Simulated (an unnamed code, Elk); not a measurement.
Files that Elk wrote for YbAg, in atomic units. Method: Elk 11.2.3 with local patches, DFT, PBE, all-electron APW+lo, Dirac cores, scalar-relativistic bands.

```xyz
2
Lattice="3.6787 0.0000 0.0000 0.0000 3.6787 0.0000 0.0000 0.0000 3.6787" Properties=species:S:1:pos:R:3 pbc="T T T"
Yb    1.8394    1.8394    1.8394
Ag    0.0000    0.0000    0.0000
```

The cell is COD entry 2310067, as deposited and not checked against the literature; nothing was relaxed.

Numerical set-up: a Γ-centred 9×9×9 k mesh, Fermi–Dirac smearing of 0.0272 eV, R·Kmax = 8 on the mean sphere radius, lmax = 10, no spin polarisation; the unnamed code's LAPW agrees with Elk's plain run of this crystal in finding no gap (where the two part, Elk's levels and gaps are left out).

Where the f shell is localised, expect the real compound to differ from this run without U.

LINENGY.OUT

```
Species : 1 (Yb), atom : 1
 APW functions :
  l = 0, energy derivative = 0 :   0.1500000000    
  l = 1, energy derivative = 0 :   0.1500000000    
  l = 2, energy derivative = 0 :   0.1500000000    
  l = 3, energy derivative = 0 :   0.1500000000    
  l = 4, energy derivative = 0 :   0.1500000000    
  l = 5, energy derivative = 0 :   0.1500000000    
  l = 6, energy derivative = 0 :   0.1500000000    
  l = 7, energy derivative = 0 :   0.1500000000    
  l = 8, energy derivative = 0 :   0.1500000000    
  l = 9, energy derivative = 0 :   0.1500000000    
  l = 10, energy derivative = 0 :   0.1500000000    
 local-orbital functions :
  l.o. = 1, l = 0, energy derivative = 0 :   0.1500000000    
  l.o. = 1, l = 0, energy derivative = 1 :   0.1500000000    
  l.o. = 2, l = 1, energy derivative = 0 :   0.1500000000    
  l.o. = 2, l = 1, energy derivative = 1 :   0.1500000000    
  l.o. = 3, l = 2, energy derivative = 0 :   0.1500000000    
  l.o. = 3, l = 2, energy derivative = 1 :   0.1500000000    
  l.o. = 4, l = 3, energy derivative = 0 :   0.1500000000    
  l.o. = 4, l = 3, energy derivative = 1 :   0.1500000000    
  l.o. = 5, l = 3, energy derivative = 0 :   0.1500000000    
  l.o. = 5, l = 3, energy derivative = 0 :   0.2047691239    
  l.o. = 6, l = 0, energy derivative = 0 :   0.1500000000    
  l.o. = 6, l = 0, energy derivative = 0 :   -1.677327209    
  l.o. = 7, l = 1, energy derivative = 0 :   0.1500000000    
  l.o. = 7, l = 1, energy derivative = 0 :  -0.6552225469    
  l.o. = 8, l = 3, energy derivative = 0 :   0.1500000000    
  l.o. = 8, l = 3, energy derivative = 1 :   0.1500000000    
  l.o. = 8, l = 3, energy derivative = 2 :   0.1500000000    
Species : 2 (Ag), atom : 1
 APW functions :
  l = 0, energy derivative = 0 :   0.1500000000    
  l = 1, energy derivative = 0 :   0.1500000000    
  l = 2, energy derivative = 0 :   0.1500000000    
  l = 3, energy derivative = 0 :   0.1500000000    
  l = 4, energy derivative = 0 :   0.1500000000    
  l = 5, energy derivative = 0 :   0.1500000000    
  l = 6, energy derivative = 0 :   0.1500000000    
  l = 7, energy derivative = 0 :   0.1500000000    
  l = 8, energy derivative = 0 :   0.1500000000    
  l = 9, energy derivative = 0 :   0.1500000000    
  l = 10, energy derivative = 0 :   0.1500000000    
 local-orbital functions :
  l.o. = 1, l = 0, energy derivative = 0 :   0.1500000000    
  l.o. = 1, l = 0, energy derivative = 1 :   0.1500000000    
  l.o. = 2, l = 1, energy derivative = 0 :   0.1500000000    
  l.o. = 2, l = 1, energy derivative = 1 :   0.1500000000    
  l.o. = 3, l = 2, energy derivative = 0 :   0.1500000000    
  l.o. = 3, l = 2, energy derivative = 1 :   0.1500000000    
  l.o. = 4, l = 0, energy derivative = 0 :   0.1500000000    
  l.o. = 4, l = 0, energy derivative = 0 :   -3.179410741    
  l.o. = 5, l = 1, energy derivative = 0 :   0.1500000000    
  l.o. = 5, l = 1, energy derivative = 0 :   -1.836007955    
  l.o. = 6, l = 2, energy derivative = 0 :   0.1500000000    
  l.o. = 6, l = 2, energy derivative = 0 :   0.6941903412E-01
```

EVALCORE.OUT

```
Species :    1 (Yb), atom :    1
 n =  1, l =  0, k =  1 :   -2247.626083    
 n =  2, l =  0, k =  1 :   -380.3228434    
 n =  2, l =  1, k =  1 :   -362.7033188    
 n =  2, l =  1, k =  2 :   -324.2218609    
 n =  3, l =  0, k =  1 :   -85.49503366    
 n =  3, l =  1, k =  1 :   -77.72965127    
 n =  3, l =  1, k =  2 :   -69.56153871    
 n =  3, l =  2, k =  2 :   -56.36451289    
 n =  3, l =  2, k =  3 :   -54.58020466    
 n =  4, l =  0, k =  1 :   -16.57854642    
 n =  4, l =  1, k =  1 :   -13.43724923    
 n =  4, l =  1, k =  2 :   -11.58706186    
 n =  4, l =  2, k =  2 :   -6.425525062    
 n =  4, l =  2, k =  3 :   -6.088447402    
Species :    2 (Ag), atom :    1
 n =  1, l =  0, k =  1 :   -930.0464372    
 n =  2, l =  0, k =  1 :   -136.6489531    
 n =  2, l =  1, k =  1 :   -126.9631047    
 n =  2, l =  1, k =  2 :   -120.5195823    
 n =  3, l =  0, k =  1 :   -24.80495840    
 n =  3, l =  1, k =  1 :   -20.95261961    
 n =  3, l =  1, k =  2 :   -19.81529066    
 n =  3, l =  2, k =  2 :   -12.99802185    
 n =  3, l =  2, k =  3 :   -12.76895888
```

The reference level, the Fermi level, lies at 0.21306 Ha. How far below it, in eV, is the 4s level of the first atom?

456.92 eV.

Wall-clock with 2 atoms in the input: unnamed code, 40 s, on one thread (processor not recorded). The unnamed code was a development build.
